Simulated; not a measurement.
Structure: KOH (P2_1) from a database of computed structures, at its r2SCAN minimum. The symmetry is P2_1 (No. 4, monoclinic); a = 3.922 Å, b = 3.964 Å, c = 5.589 Å, β = 110.4° in the conventional setting, 13.57 Å³ an atom. K has 5 O at 2.67–2.87 Å and 4 H at 2.67–2.74 Å; H has 1 O at 0.97 Å and 4 K at 2.67–2.74 Å; O has 1 H at 0.97 Å and 5 K at 2.67–2.87 Å.

The questions ask for values computed with a PAW code on this geometry. Calculated for a static, non-magnetic cell.

Given (8×6×6 mesh): With LDA the valence top lies at B–Γ (0.01 of the way from B) and the conduction bottom at Γ, 3.66 eV higher; the smallest vertical gap, at Γ, is 3.68 eV.

(1) How does the gap change from LDA to HSE06 (4×4×4)?

(2) Estimate the gap with r2SCAN0 on 4×4×4.

(3) Order these levels by the gap that they give, smallest first.
A. PBE
B. LDA
C. PBE0
D. r2SCAN
E. r2SCAN0
F. HSE06
G. DDH-PBE0

(4) What are ε∞ and the Born charges with r2SCAN?

Results:

(1) With HSE06 the valence top lies at B and the conduction bottom at Γ, 5.61 eV higher; the smallest vertical gap, at Γ, is 5.63 eV. The gap differs by +1.95 eV from LDA's.

(2) With r2SCAN0 the valence top lies at B and the conduction bottom at Γ, 6.72 eV higher; the smallest vertical gap, at Γ, is 6.74 eV. The gap differs by +3.06 eV from LDA's.

(3) B (3.66 eV), A (3.96 eV), D (4.57 eV), F (5.61 eV), C (6.36 eV), E (6.72 eV), G (7.88 eV).

(4) ε∞: 2.34, 2.39 and 2.37 along x, y and z. Born charges, averaged over directions: K +1.13, H +0.38, O -1.50 e.

Where an edge lies off the special points, it is a point of the mesh or the k point where a search put PBE's edge or least direct gap, reused for the other functionals, whose own edges may lie a little apart.

The meshes of the hybrids are coarse, so their gaps aren't converged to the digits shown.

Time and hardware: 11 timed runs behind this (inputs of 6 atoms) took 10 s to 2.3 min of wall time each (median 90 s), on 4 threads of Arm Neoverse N1. Of these: LDA single point, 10 s; PBE band structure, 14 s; PBE0 single point, 90 s; HSE06 single point, 90 s; r2SCAN relaxation, 2 min; r2SCAN0 single point, 2.3 min. Launch command: `dft run input.yaml --threads 4 --pin off --max-ram 5529MiB --backend cpu --events-out ev --progress --plain --runs-dir out`. Each time covers all that its run computed. The hosts were shared, and the program was a development build.
